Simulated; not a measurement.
Runs of the program on Zn. Symmetry: P6_3/mmc, No. 194, hexagonal system. Conventional cell: a = 2.670 Å, b = 2.670 Å, c = 4.966 Å, α = 90.00°, β = 90.00°, γ = 120.00°. Zn (site symmetry -6m2) has 12 Zn at 2.67 to 2.92 Å as nearest neighbours.

```tsv
level	cell	target pressure (GPa)	gap on the mesh (eV)	pressure (GPa)	relaxed volume (Å³/atom)
PBEsol	relaxed	0	none	0.0	14.03
PBEsol	relaxed to 10 GPa	10	none	10.0	-
PBEsol	relaxed to 2 GPa	2	none	2.0	-
PBEsol	relaxed to 20 GPa	20	none	20.0	-
PBEsol	relaxed	-	none	0.0	14.03
PBEsol+D3(BJ)-ATM	relaxed	-	none	0.0	(a)
PBEsol+D3(BJ)	relaxed	-	none	0.0	13.31
PBEsol	relaxed to 5 GPa	5	none	5.0	-
```

Alike in all rows: task relaxation of cell and atoms; potentials or basis built-in PAW; no spin polarisation; k mesh 11 × 11 × 6; cutoff (eV) 420; smearing fermi-dirac 0.05 eV.

**Question.** Estimate the missing entries.

**Answer.** (a) 13.46.

Caveats: the plane-wave basis is chosen anew once the cell has moved, so the energies of steps on either side of that aren't comparable; the PAW data sets come from PBE, with cores solved anew for the run's functional, which leaves a small shift of forces and pressure; the volume moved by over 15 % (some runs); pairwise dispersion overbinds metals, which lowers pressure and volume (some runs).

A gap of «none» marks a metal or a gap under the smearing width.

Cost: 8 timed runs behind this (inputs of 2 atoms) took 9.5 to 15 s of wall time each (median 11 s), on 2 threads of Arm Neoverse V2. Of these: PBEsol cell relaxation (6 runs), 9.5 to 14 s each; PBEsol+D3(BJ) cell relaxation, 14 s. The times give a sense of scale, and aren't a controlled comparison. The hosts were shared, so the times are rough. The program was a development build.
